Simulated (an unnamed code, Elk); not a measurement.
# MgTl: Kohn–Sham core eigenvalues

```yaml
crystal:
  lattice:
    - [3.63780, 0.00000, 0.00000]
    - [0.00000, 3.63780, 0.00000]
    - [0.00000, 0.00000, 3.63780]
  atoms:
    - { symbol: Mg, position: [0.00000, 0.00000, 0.00000] }
    - { symbol: Tl, position: [0.50000, 0.50000, 0.50000] }
```

Atom numbers follow the list: Mg1, Tl2.

The cell is the one relaxed in the Materials Project (mp-11498), not relaxed further here; entries there can be hypothetical.

Theory: Elk 11.2.3 with local patches, DFT, PBE, all-electron APW+lo, Dirac cores, scalar-relativistic bands.

The runs use a Γ-centred 8×8×8 k mesh, Fermi–Dirac smearing of 0.0544 eV, R·Kmax = 8 on the mean sphere radius, lmax = 10, no spin polarisation; Elk's stock basis has no local orbital for empty d or f shells, so empty levels can lie too high; the unnamed code's LAPW agrees with Elk's plain run of this crystal in finding no gap (where the two part, Elk's levels and gaps are left out).

Levels are Kohn–Sham eigenvalues in eV below the Fermi level. Cores are solved by the Dirac equation on point nuclei, without Breit or QED terms; the bands are scalar-relativistic. These are initial-state values: measured binding energies are usually larger (except deep s levels of the heaviest atoms), while splittings and shifts carry over better.

Mg1 (sphere radius 2.20 bohr, 10.43 e inside): 1s 1256.37
Tl2 (sphere radius 2.80 bohr, 79.73 e inside): 1s 85488.4, 2s 15205.3, 2p1/2 14592.9, 2p3/2 12526.8, 3s 3626.3, 3p1/2 3350.8, 3p3/2 2891.4, 3d3/2 2438.0, 3d5/2 2339.9, 4s 806.62, 4p1/2 687.99, 4p3/2 576.31, 4d3/2 383.04, 4d5/2 362.20, 4f5/2 112.73, 4f7/2 108.13, 5s 126.86

Wall time of the runs with 2 atoms in the input: unnamed code, 22 s. They ran on one thread (processor not recorded). The unnamed code was a development build.
